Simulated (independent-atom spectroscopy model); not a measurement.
Nb₄N₅: photoelectron survey

Material: Nb₄N₅, density 7.225 g/cm³ (from a cell in the Crystallography Open Database). Simulated survey. Each area is atoms × Dirac-Hartree-Slater cross section × dipole angular factor (unpolarised light) × TPP-2M mean free path, with flat transmission and tabulated elemental binding energies, so there are no chemical shifts. The TPP-2M gap parameter is set to 0, which shortens the paths if the solid is an insulator. Listed are full shells bound by more than 14 eV, with kinetic energy above 150 eV and area above 1 % of the strongest (a doublet is listed only if both partners pass the cuts on binding and kinetic energy, and then whole if its stronger partner passes 1 %); Auger lines and the 2s levels of N, O and F are left out, and shallow levels are bands in real solids.

Conditions: photon energy 1486.7 eV, 54.7° between source and analyser.

Peaks as binding energy (eV) (assignment, relative intensity): 30.8 (Nb 4p3/2, 16.7), 32.6 (Nb 4p1/2, 8.7), 56.4 (Nb 4s, 8.6), 202.3 (Nb 3d5/2, 95.1), 205.0 (Nb 3d3/2, 65.4), 360.6 (Nb 3p3/2, 100.0), 376.1 (Nb 3p1/2, 50.6), 401.6 (N 1s, 39.2), 466.6 (Nb 3s, 37.7).
